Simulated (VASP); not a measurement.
Runs of VASP 6.6.1 on Nb2CS2. The cell holds a slab with vacuum, 10 atoms: a = 3.274 Å, b = 3.274 Å, c = 28.751 Å, α = 90.00°, β = 90.00°, γ = 120.00°. 

```tsv
level	potentials or basis	gap on the mesh (eV)	largest force (eV/Å)	work function (eV)
LDA	VASP PAW LDA potentials, release 64 (S, Nb_sv, C)	none	(b)	6.10
PBEsol	VASP PAW PBE potentials, release 64 (S, Nb_sv, C)	none	(c)	(a)
revPBE	VASP PAW PBE potentials, release 64 (S, Nb_sv, C)	none	3.62	5.75
RPBE	VASP PAW PBE potentials, release 64 (S, Nb_sv, C)	none	3.64	5.75
PW91	VASP PAW PBE potentials, release 64 (S, Nb_sv, C)	none	3.61	5.91
PBE	VASP PAW PBE potentials, release 64 (S, Nb_sv, C)	none	3.57	5.85
BLYP	VASP PAW PBE potentials, release 64 (S, Nb_sv, C)	none	3.81	5.64
```

Alike in all rows: task work function; no spin polarisation; cell as given; k mesh 7 × 7 × 1; cutoff (eV) 520; smearing fermi-dirac 0.05 eV.

**Question.** Fill in the values left out.

**Answer.** (a) 5.88; (b) 3.31; (c) 3.40.

Caveats: the PAW data sets were made with another functional, which shifts forces and pressure a little (some runs).

A k mesh can miss the band edges, and the runs leave out spin-orbit coupling on Nb.

A gap of «none» marks a metal or a gap under the smearing width.

Run times: 7 timed runs behind this took 2.3 to 4.3 min of wall time each (median 2.4 min), on one MPI rank of AMD EPYC 9R45 (Zen 5). Launch command: `mpirun -np 1 vasp_std > vasp.out`. The hosts were shared with other jobs, which can slow a run.
